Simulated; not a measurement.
## LaHg: what relativity and spin–orbit coupling change

```yaml
crystal:
  lattice:
    - [3.83700, 0.00000, 0.00000]
    - [0.00000, 3.83700, 0.00000]
    - [0.00000, 0.00000, 3.83700]
  atoms:
    - { symbol: La, position: [0.50000, 0.50000, 0.50000] }
    - { symbol: Hg, position: [0.00000, 0.00000, 0.00000] }
```

Atom numbers follow the list: La1, Hg2.

The cell is COD entry 1523850, as deposited and not checked against the literature; nothing was relaxed.

One fixed cell is solved with PBE by full-potential LAPW under different relativistic treatments. Pressure is positive in compression.

Numerical set-up: a Γ-centred 11×11×11 k mesh, Fermi–Dirac smearing of 0.08 eV, basis error target 1 meV/atom, no spin polarisation.

```json
{"setting": "scalar-relativistic", "P (GPa)": "3.53"}
{"setting": "non-relativistic", "P (GPa)": "10.02"}
{"setting": "with spin–orbit coupling", "P (GPa)": "2.98"}
{"setting": "scalar-relativistic, point nuclei", "P (GPa)": "3.52"}
```

Run times: 4 timed runs behind this (inputs of 2 atoms) took 9.9 s to 1.8 min of wall time each, on one thread of Intel Xeon 6975P-C (Granite Rapids). The hosts were shared, and the program was a development build.
